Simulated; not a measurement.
Crystal: CsGeBr3.

```
Cs Br Ge
1.0
     3.96928    2.29167    3.33497
    -3.96928    2.29167    3.33497
     0.00000   -4.58333    3.33497
Cs Br Ge
1 3 1
Direct
  0.00130 0.00130 0.00130
  0.50547 0.02867 0.50547
  0.50547 0.50547 0.02867
  0.02867 0.50547 0.50547
  0.47708 0.47708 0.47708
```

The cell comes from a database or a generator and needn't be the stable form of this composition.

* Program: an electronic-structure code
* Task: relaxation of cell and atoms
* Functional: PBEsol
* Dispersion: D4
* Potentials or basis: built-in PAW
* Cutoff: 420 eV (not typed: the program's choice for these potentials)
* k mesh: 5 × 5 × 5
* Occupations: fermi-dirac, width 0.05 eV
* Spin: no spin polarisation

At the start: volume 36.40 Å³/atom.

Q: Where does the relaxation end?

A: It ends after 8 steps and the volume is 31.83 Å³/atom (-12.6 %); space group Pm-3m (No. 221, to 0.05 Å).

Step by step:
```tsv
step	energy change (eV)	largest force (eV/Å)	volume (Å³)
1	0.0000	0.1179	182.01
2	-0.0572	0.1900	174.29
3	-0.1110	0.0261	166.12
4	-0.1243	0.0719	157.86
5	-0.1289	0.0075	159.40
6	-0.1293	0.0032	159.28
7	-0.1294	0.0021	159.15
8	-0.1274	0.0021	159.15
```

Final structure:
```xyz
5
Lattice="3.8325 2.2127 3.1280 -3.8325 2.2127 3.1280 0.0000 -4.4253 3.1280" Properties=species:S:1:pos:R:3 pbc="T T T"
Cs    0.0000    0.0000    0.0342
Br    1.9145   -1.1054    3.1638
Br    0.0000    2.2107    3.1638
Br   -1.9145   -1.1054    3.1638
Ge    0.0000    0.0000    4.7194
```

Caveat: the plane-wave basis is chosen anew once the cell has moved, so the energies of steps on either side of that aren't comparable; the PAW data sets come from PBE, with cores solved anew for the run's functional, which leaves a small shift of forces and pressure.

Time and hardware: a run of the PBEsol+D4 cell relaxation behind this (5 atoms in its input) took 16 s of wall time on 2 threads of AMD EPYC 9R45 (Zen 5), with a peak memory of 0.53 GiB. Launch command: `dft run input.yaml --threads 2 --pin off --max-ram 5632MiB --backend cpu --events-out ev --progress --plain --runs-dir out`. The host was shared, so the time is rough. The program was a development build.
